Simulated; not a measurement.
A 3-atom cell of MoSe2 (R3m) from a materials database was relaxed with 3 functionals, cell and atoms free, the symmetry of the start kept (meshes: PBE-D3(BJ) 8×8×8, r2SCAN+rVV10 8×8×8, PBE-D4 8×8×8). Spin-unpolarised throughout; all numbers are computed.

The PBE-D4 result:
```
Mo Se
1.0
     1.64297    0.94857    6.36952
    -1.64297    0.94857    6.36952
     0.00000   -1.89714    6.36952
Mo Se
1 2
Cartesian
  0.0000 0.0000 12.7419
  0.0000 0.0000 8.0421
  0.0000 0.0000 4.7005
```

The symmetry is R3m (No. 160, trigonal); conventional cell a = 3.286 Å, c = 19.109 Å, 19.85 Å³ an atom. Mo is surrounded by 6 Se at 2.53 Å; Se is surrounded by 3 Mo at 2.53 Å.

Task: Order the functionals by the relaxed volume, smallest first.
A. PBE-D4
B. PBE-D3(BJ)
C. r2SCAN+rVV10

Result: B (19.69 Å³/atom), A (19.85 Å³/atom), C (20.64 Å³/atom).

Task: How does the cell change with PBE-D3(BJ)?

Result: a = 3.283 Å, c = 18.991 Å; the volume differs by -0.8 % from PBE-D4's. Around Mo lie 6 Se at 2.53 Å; around Se lie 3 Mo at 2.53 Å.

Task: What lattice does r2SCAN+rVV10 give?

Result: a = 3.308 Å, c = 19.599 Å; the volume differs by +4.0 % from PBE-D4's. Mo is surrounded by 6 Se at 2.53 Å; Se is surrounded by 3 Mo at 2.53 Å.

Wall time of the runs with 3 atoms in the input: PBE band structure, 12 s; PBE-D4 relaxation, 26 s; PBE-D3(BJ) relaxation, 40 s; r2SCAN+rVV10 relaxation, 2.1 min. They ran on 2 threads of Arm Neoverse V1. The times give a sense of scale, and aren't a controlled comparison. The hosts were shared with other jobs. The program was a development build.
